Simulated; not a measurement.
Crystal: LiO.

```
O Li
1.0
     2.53812    0.00000    0.00000
     0.00000    2.53812    0.00000
     0.00000    0.00000    2.53812
O Li
1 1
Direct
  0.00000 0.00000 0.00000
  0.50000 0.50000 0.50000
```

The cell comes from a database or a generator and needn't be the stable form of this composition.

Below is the output of the program for this cell. Logs are shortened: lines on timing, memory, paths and dates and some standing lists are left out, and cuts for length are marked.

```text
Warning: RAYON_NUM_THREADS=1 ignored (pool sized by the plan → 1); use --threads N
The last accepted step is kept in <dir> (removed where the run ends without a failure and the disk answers)
LAPW: plane waves up to 8.125 Å⁻¹, error target 1.0e-3 eV per atom; small_component_spin mean_spin; Li in spheres of 0.939 Å, 3 of its electrons in bands, Dirac shells []; O in spheres of 1.193 Å, 6 of its electrons in bands, Dirac shells [] (how accurate: hamiltonian.pseudopotentials.lapw.basis_error, Limitations)
Engine: dft, aarch64-unknown-linux-gnu
Pseudopotentials: kind: all_electron
Pseudopotential: O, LAPW, valence charge 6, lapw/all_electron/scalar/gaussian/O, Koelling and Harmon's equation, gaussian nucleus
Pseudopotential: Li, LAPW, valence charge 3, lapw/all_electron/scalar/gaussian/Li, Koelling and Harmon's equation, gaussian nucleus
Functional definition: PBE
  parameter kappa = 0.804
  parameter beta = 0.06672455060314922
  exchange = pbe_x(kappa = kappa, mu = beta*pi^2/3)
  correlation = pbe_c(beta = beta)
Crystal: 2 atoms, lattice volume = 16.351 Å³
Basis set: ecut = 251.51656379315642 eV, 147 PW (Γ), exchange–correlation at level 2
Bands: 9, of which v1, the nominal top of the filled ones, is band 5 counted from 1 (4 counted from 0)
Symmetry: 48 space group operations
Space group: Pm-3m (ITA 221), of the structure as read, at distance tolerance 2.5e-5 Å
k-points: 56 of 1000
Non-local potential: O, projectors of the file, none
Non-local potential: Li, projectors of the file, none
Initial density: superposition of atomic densities (chi_scale 0.1, normalization cell, long waves kept (reshape's long-wave potential 0.00 eV rms))
Initial wavefunctions: plane waves of lowest kinetic energy (no species holds an atomic orbital)
Functional: x = pbe(κ = 0.804, μ = 0.2195149727645171), c = pbe(β = 0.06672455060314922)
iter 1 solved again at ethr=2.13e-3 eV; its pass at ethr=1.00e-1 eV (dr2=1.92e-1 eV) is discarded
[... 56 lines left out ...]
iter 1 solved again at ethr=7.99e-11 eV; its pass at ethr=1.00e-1 eV (dr2=7.19e-9 eV) is discarded
SCF iter   1: F=—  HF=-2252.276132 eV  |F-HF|=—  |Δ(HF+E_count)|=         —  Δρ=8.69e-6  dr2=7.07e-9  ethr=7.99e-11  ⟨swp⟩=4.2  Hψ=2953  notcnv=0
preconditioner: auto → none  [metal: Δε(μ)=0.054 eV  Ē_g=22.509 eV  σ=0.050 eV  W_gap=0.25  n_scr=0 (ndim 8)  ℏωp=27.8 eV  f_vac=0.000  D(μ)=1.19/eV (n_scr^D=18)]
SCF iter   2: F=-2252.276141 eV  HF=-2252.276141 eV  |F-HF|=1.37e-9  |Δ(HF+E_count)|=   8.84e-6  Δρ=4.46e-6  dr2=1.74e-9  ethr=7.86e-11  ⟨swp⟩=3.0  Hψ=1525  notcnv=0
SCF 6 converged in 2 iterations: F = -2252.276141 eV  dr2 = 1.74e-9
relax step   6: F+E_penalty+E_count = -2252.27614098 eV  Δ(F+E_penalty+E_count) = +4.229e-7 eV  max|allowed force component| = 1.233e-32 eV/Å  Δτ_max = 0.0000 Å  P = +29.992 GPa  Ω = 12.481 Å³  stress off target by 8.49e-3 GPa  SCF on the basis re-selected at this cell (its energy is not comparable with the rows above)  (2 SCF iters)
basis re-selected at this cell: Δ(F+E_penalty+E_count) = +4.229e-7 eV, ΔP = +0.000 GPa vs the last step (what re-selecting the basis moved, after the strain that the cell walked since its last selection, with what the two solves' SCF thresholds leave and, on support functions, any second-order correction that the steps lacked; it is no measure of the basis error at this ecutwfc). This SCF's stress stands 8.49e-3 GPa from its target on what of the cell is left free (relax.cell.stress_tol is 5.00e-2 GPa) and its largest allowed force component is 1.23e-32 eV/Å (relax.f_tol is 1.00e-2 eV/Å): within both
SCF converged after 2 iterations
Free energy (F): -2252.276141 eV
Harris-Foulkes:  -2252.276141 eV  (|F-HF|=1.37e-9)
Internal energy: -2252.266075 eV  (E = F + TS)
E sigma→0 (E₀):  -2252.271108 eV
Entropy (-TS):   -0.010066 eV (-5.033 meV/atom)
Fermi energy:    6.486804 eV
--- Per-component energies (eV) ---
  E_band       = -76.500656
  E_kinetic    = 2254.090844
  E_xc         = -284.645187
  E_electrostatic = -4221.711731  (all electrons and nuclei)
  E_smearing   = -0.010066  (= −TS)
  E_closure    = 0.000000  (closes the sum)
  E_atoms      = -2243.688132  (free atoms, spherical and without spin; not in F)
  Σ components = -2252.276141   (vs F -2252.276141, Δ=0.00e0)
  Basis errors (estimates in eV, not in F): energy 2.9e-4 per atom: plane waves 2.6e-4 (1.4e-4 summed), levels above the bands 4.1e-189, relativity 6.9e-9, radial functions 2.7e-5, core shells 8.7e-7; eigenvalues (radial functions only) 5.7e-5; not estimated: angular momenta, meshes, grids; target (lapw.basis_error) 1.0e-3; muffin-tin radii Li 0.859 Å, O 1.090 Å
--- Forces (eV/Å), atoms counted from 1 ---
  atom   1  O     -0.00000000    -0.00000000    -0.00000000
  atom   2  Li     0.00000000    -0.00000000    -0.00000000
  max |Σ_I F_I| component: 1.23e-32 eV/Å
--- Stress (GPa, compression-positive) ---
       29.991513      -0.000000      -0.000000
       -0.000000      29.991513       0.000000
       -0.000000       0.000000      29.991513
  P = ⅓ Tr σ = 29.9915 GPa (299.915 kbar)
--- Relaxed structure (5 steps of the walk, 5 accepted, 1 SCFs on fresh bases) ---
  F+E_penalty+E_count = -2252.27614098 eV   max|allowed force component| = 1.233e-32 eV/Å   (the final SCF, on the basis selected at the relaxed cell)
  cell:  # Å, volume = 12.4808 Å³
    - [2.3196067191545144, 1.3962992096807458e-33, -1.1234591342258874e-34]
    - [1.3962992096807458e-33, 2.319606719154514, 3.209883240645393e-35]
    - [-2.407412430484045e-34, 3.209883240645393e-35, 2.319606719154514]
  atoms:
    - { symbol: O, position: [3.161672789285553e-35, -7.90418197321387e-37, -7.862762716469544e-50] }
    - { symbol: Li, position: [0.5, 0.5, 0.5] }
```

Task: What input gives this log?

Result: Relaxation of cell and atoms with PBE, no spin polarisation. The files as run (others can give the same):

input.yaml
```yaml
crystal:
  lattice:
    - [2.538121, 0.0, 0.0]
    - [0.0, 2.538121, 0.0]
    - [0.0, 0.0, 2.538121]
  atoms:
    - { symbol: O, position: [0.0, 0.0, 0.0] }
    - { symbol: Li, position: [0.5, 0.5, 0.5] }
kpoints:
  mp_grid: { grid: [10, 10, 10] }
scf:
  occupations: { method: fermi_dirac, width: 0.05 }
hamiltonian:
  xc: pbe
  pseudopotentials: { kind: all_electron, lapw: { basis_error: 0.001 } }
output:
  forces: true
  stress: true
relax:
  f_tol: 0.01
  max_steps: 60
  cell: { p_target: 30.0 }
```

Potentials or basis: all-electron LAPW, scalar-relativistic.
Command:
```console
$ dft run input.yaml --threads 1 --pin off --max-ram 3072MiB --backend cpu --events-out ev --progress --plain --runs-dir out
```

Caveat: the volume moved by over 15 %.

Run time: the PBE cell relaxation behind this (2 atoms in its input) took 12 s on one thread of Arm Neoverse V1, with a peak memory of 0.24 GiB. The host was shared with other jobs. The program was a development build.
